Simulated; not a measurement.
Relaxed bulk TaN, space group P-6m2 (No. 187):

```
Ta N
1.0
     2.95018    0.00000    0.00000
    -1.47509    2.55493    0.00000
     0.00000    0.00000    2.89777
Ta N
1 1
Direct
  0.33333 0.66667 0.50000
  0.00000 0.00000 0.00000
```

All numbers below come from DFT PBE, scalar-relativistic, plane waves, PAW. Cutoff 420 eV, k spacing 0.19 to 0.25 Å⁻¹, dipole correction; no spin polarisation.

Slabs with different planes and terminations (top/bottom plane) are cut from it in 1×1 cells and relaxed. Each holds whole formula units counted by Ta and an excess Δn of N (negative: a deficit); ΔE is its energy over those formula units in the bulk and the excess in the standard state of N. The formation energy of TaN is -2.266 eV a formula unit (uncorrected), so Δμ(N) runs from -2.266 eV to 0 if no other compound intervenes.

```csv
slab,A (Å²),Δn(N),ΔE (eV)
"(001) N/Ta, Ta4N4",7.54,0,3.474
"(001) Ta/Ta, Ta5N4",7.54,-1.00,5.222
"(101) Ta/N, Ta6N6",11.40,0,6.138
"(101) N/Ta, Ta6N6",11.40,0,4.313
"(100) N/Ta, Ta5N5",8.55,0,5.972
"(100) Ta/N, Ta5N5",8.55,0,2.897
```

Q: Work out each slab's surface energy at the N-rich and N-poor ends.

A: γ = [ΔE − Δn·Δμ(N)]/(2A) × 16.02 J/m² per eV/Å², the mean of both faces:

```
              slab N-rich (J/m²) N-poor (J/m²)
 (001) N/Ta, Ta4N4           3.69           3.69
(001) Ta/Ta, Ta5N4           5.55           3.14
 (101) Ta/N, Ta6N6           4.31           4.31
 (101) N/Ta, Ta6N6           3.03           3.03
 (100) N/Ta, Ta5N5           5.59           5.59
 (100) Ta/N, Ta5N5           2.71           2.71
```

Q: Does the lowest surface change with the conditions?

A: No: among these slabs (100) Ta/N, Ta5N5 is lowest at both ends, and since each γ is a straight line in Δμ, throughout the range.

Only the planes named were cut, so another facet can lie lower still. Reconstructions in larger cells weren't sought.

The reference crystal is a form of TaN, which isn't its usual structure.

Timing: 18 of the runs behind this needed 1.6 s to 20 min of wall time each (median 59 s), on one thread of various AMD EPYC, Arm Neoverse and Intel Xeon processors (where recorded). Of these: PBE single point (9 runs, 2 to 12 atoms), 1.6 s to 3.2 min each; PBE cell relaxation (2 atoms), 59 s; PBE relaxation (6 runs, 8 to 12 atoms), 58 s to 20 min each. Launch command of the longest: `dft run input.yaml --threads 1 --pin off --max-ram 2560MiB --backend cpu --events-out ev --progress --plain --runs-dir out`. The times give a sense of scale, and aren't a controlled comparison. Some hosts were shared, and the program was a development build.
